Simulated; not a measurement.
Computed with DFT, PBE, PAW with the program's default frozen-core files, scalar-relativistic.

Fixed geometries (conventional cell, sites, source; prototypes and MP cells may be hypothetical) and settings:

CrSe: P6_3/mmc, a = 3.68 Å, b = 3.68 Å, c = 6.02 Å, α = 90.00°, β = 90.00°, γ = 120.00°; Cr 2a (0.000 0.000 0.000), Se 2c (0.333 0.667 0.250); COD 9008890, reported; 11×11×6 k mesh, smearing 0.05 eV, cell moment 7.1 μB from parallel starts
PtSe2: Fm-3m, a = 6.29 Å, b = 6.29 Å, c = 6.29 Å, α = 90.00°, β = 90.00°, γ = 90.00°; Pt 4a (0.000 0.000 0.000), Se 8c (0.250 0.750 0.750); fluorite type, relaxed by us; 10×10×10 k mesh, smearing 0.05 eV, no spin
MoSe2: Fm-3m, a = 6.20 Å, b = 6.20 Å, c = 6.20 Å, α = 90.00°, β = 90.00°, γ = 90.00°; Mo 4a (0.000 0.000 0.000), Se 8c (0.250 0.750 0.750); fluorite type, relaxed by us; 10×10×10 k mesh, smearing 0.05 eV, no spin
Cu2Se: Fm-3m, a = 5.83 Å, b = 5.83 Å, c = 5.83 Å, α = 90.00°, β = 90.00°, γ = 90.00°; Se 4a (0.000 0.000 0.000), Cu 8c (0.250 0.750 0.750); fluorite type, relaxed by us; 13×13×13 k mesh, smearing 0.05 eV, no spin
TiSe2: Fm-3m, a = 6.34 Å, b = 6.34 Å, c = 6.34 Å, α = 90.00°, β = 90.00°, γ = 90.00°; Ti 4a (0.000 0.000 0.000), Se 8c (0.250 0.750 0.750); fluorite type, relaxed by us; 11×11×11 k mesh, smearing 0.03 eV, no spin

Semilocal functionals give too small gaps and can close them; gaps under 0.4 eV may also close off the mesh.

Spin–orbit coupling is left out, though it moves levels of the heavy atoms by tenths of an eV or more.

(1) Order by the Bader charge on Se, lowest value first.
A. CrSe (P6_3/mmc)
B. TiSe2 (Fm-3m)
C. MoSe2 (Fm-3m)
D. PtSe2 (Fm-3m)
E. Cu2Se (Fm-3m)

Answers

(1) A (-0.97 e), B (-0.78 e), E (-0.68 e), C (-0.49 e), D (+0.01 e).

Timing: 5 timed runs behind this (inputs of 3 to 4 atoms) needed 20 to 56 s of wall time each (median 26 s), on one thread of Arm Neoverse V1 or Arm Neoverse V2 (where recorded). Some hosts were shared, and the program was a development build.
